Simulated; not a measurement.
SF6 on a (111) slab of Ag (Fm-3m (No. 225)), 3 planes, outer planes Ag (top) and Ag (bottom), 1 a cell of 28.7 Å², relaxed and still whole (its atoms last):

```
CELL_PARAMETERS angstrom
5.76066 0.00000 0.00000
-2.88033 4.98888 0.00000
0.00000 0.00000 25.86356
ATOMIC_POSITIONS crystal
Ag 0.33333 0.16667 0.30932
Ag 0.33333 0.66667 0.30932
Ag 0.83333 0.16667 0.30932
Ag 0.83333 0.66667 0.30932
Ag 0.66684 0.33341 0.40078
Ag 0.66667 0.83332 0.40075
Ag 0.16659 0.33341 0.40078
Ag 0.16659 0.83315 0.40078
Ag 0.00002 0.49998 0.49235
Ag 0.00081 0.00038 0.49192
Ag 0.49961 0.49918 0.49192
Ag 0.49961 0.00038 0.49191
S 0.66569 0.83379 0.66460
F 0.74598 0.14217 0.66444
F 0.58538 0.52541 0.66442
F 0.35580 0.74801 0.66453
F 0.97559 0.91958 0.66434
F 0.66617 0.83388 0.72625
F 0.66522 0.83369 0.60254
```

Computed with DFT PBE+D3(BJ), scalar-relativistic, plane waves, PAW. Cutoff 420 eV; k points 4×4×1 on the computed 19-atom cell (Γ-centred); Gaussian smearing, width 0.10 eV; no spin polarisation. The cell repeats along c with a dipole correction in the vacuum.

It binds with 0.26 eV a molecule against the clean slab and the free molecule (no zero-point or thermal terms); its shortest contact is F–Ag 3.31 Å. Take first-order desorption with no barrier to adsorption, no reaction on the face and an assumed prefactor of 10^13 s⁻¹.

Task: How long does a molecule stay at 400 K?

Result: τ = ν⁻¹·exp(E/k_BT) with k_BT = 0.0345 eV: E/k_BT = 7.5, so τ ≈ 2×10^-10 s. At about one hit a site a second (10⁻⁶ mbar) the coverage is near τ × 1 s⁻¹, so a layer needs more than atmospheric pressure.

Task: Where does its peak lie in a desorption experiment heated at 2 K/s?

Result: The peak obeys E/(k_B·T_p²) = (ν/β)·exp(−E/k_BT_p). Solving gives T_p ≈ 99 K (E/k_BT_p = 30.4). An error of 0.1 eV in E moves it by about 38 K, and larger molecules have larger prefactors, which lowers it.

Task: Is this physisorption or chemisorption?

Result: The tightest contact, F–Ag 3.31 Å, is 1.64 times the sum of covalent radii, and deformation and lateral interaction add up to -0.06 eV; under 0.01 e cross the plane between them. This is physisorption.

Spin polarisation was left out, and a magnetic state may lie lower.

Wall times, where recorded: PBE+D3(BJ) cell relaxation, 3.1 s; PBE+D3(BJ) single point (3 runs, 7 to 19 atoms), 4.5 to 39 s each; PBE+D3(BJ) relaxation (4 runs, 7 to 19 atoms), 11 s to 6.6 min each. They ran on 4 threads of various Arm Neoverse and Intel Xeon processors. Launch command of the longest: `dft run input.yaml --threads 4 --pin off --max-ram 10240MiB --backend cpu --events-out ev --progress --plain --runs-dir out`. This isn't a like-for-like benchmark. The hosts were shared, so the times are rough. The program was a development build.
